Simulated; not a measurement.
RbH: the effect of functional

Crystal: RbH.

```
CELL_PARAMETERS angstrom
0.00000 3.01850 3.01850
3.01850 0.00000 3.01850
3.01850 3.01850 0.00000
ATOMIC_POSITIONS crystal
Rb 0.00000 0.00000 0.00000
H 0.50000 0.50000 0.50000
```

Alike in all runs:

```yaml
Program: an electronic-structure code
Task: single point
Potentials_or_basis: all-electron PAW datasets made for the crystal
k_mesh: 6 × 6 × 6
Occupations: fermi-dirac, width 0.05 eV
Spin: no spin polarisation
```

```tsv
functional	cutoff	gap on the mesh (eV)	pressure (GPa)
PBE	200 eV (chosen from the basis error)	?	?
HSE06	220 eV (chosen from the basis error)	3.91	-0.1
PBE0	220 eV (chosen from the basis error)	4.63	-0.1
```

Question: What does the run with functional PBE give?

Answer: gap on the mesh 2.92 eV; pressure 0.1 GPa.

A k mesh can miss the band edges.

Cost: 3 timed runs behind this (inputs of 2 atoms) needed 2.5 to 41 s of wall time each, on one thread of AMD EPYC 7R43 (Zen 3). The hosts were shared, so the times are rough. The program was a development build.
